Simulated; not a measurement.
Runs of the program on CsSnI3. Symmetry: Pm-3m, No. 221, cubic system. Conventional cell: a = 6.206 Å, b = 6.206 Å, c = 6.206 Å, α = 90.00°, β = 90.00°, γ = 90.00°. Cs (site symmetry m-3m) has 12 I at 4.39 Å as nearest neighbours. I (site symmetry 4/mmm) is surrounded by 2 Sn at 3.10 Å. Sn (site symmetry m-3m) is surrounded by 6 I at 3.10 Å.

```csv
level,gap on the mesh (eV),pressure (GPa),relaxed volume (Å³/atom)
RPBE+D4,1.76,0.0,47.72
PBEsol+D3(BJ),(a),0.0,43.67
PBEsol+D4,1.68,0.0,(b)
RPBE+D3(BJ),1.55,0.0,36.72
```

Alike in all rows: task relaxation of cell and atoms; potentials or basis built-in PAW; no spin polarisation; cell relaxed; k mesh 5 × 5 × 5; cutoff (eV) 420; smearing fermi-dirac 0.05 eV.

Question: Estimate the missing entries.

Answer: (a) 1.65; (b) 45.33.

Caveats: odd divisions of the mesh miss points on the zone boundary, where band edges often lie, so the gap on the mesh can be too wide; the plane-wave basis is chosen anew once the cell has moved, so the energies of steps on either side of that aren't comparable; spin-orbit coupling is left out, which moves the levels of the heavy elements; the PAW data sets come from PBE, with cores solved anew for the run's functional, which leaves a small shift of forces and pressure; the volume moved by over 15 % (some runs); the volume moved by -23 % from the deposited cell, more than functionals usually miss (some runs).

A k mesh can miss the band edges, and the runs leave out spin-orbit coupling on Cs, I, Sn.

Runs at the PBE level aren't shown here.

Wall time of the runs with 5 atoms in the input: RPBE+D4 cell relaxation, 4.5 s; PBEsol+D3(BJ) cell relaxation, 6 s; RPBE+D3(BJ) cell relaxation, 8.1 s; PBEsol+D4 cell relaxation, 25 s. They ran on 2 threads of AMD EPYC 9R45 (Zen 5). Launch command: `dft run input.yaml --threads 2 --pin off --max-ram 5632MiB --backend cpu --events-out ev --progress --plain --runs-dir out`. This isn't a like-for-like benchmark. The hosts were shared, so the times are rough. The program was a development build.
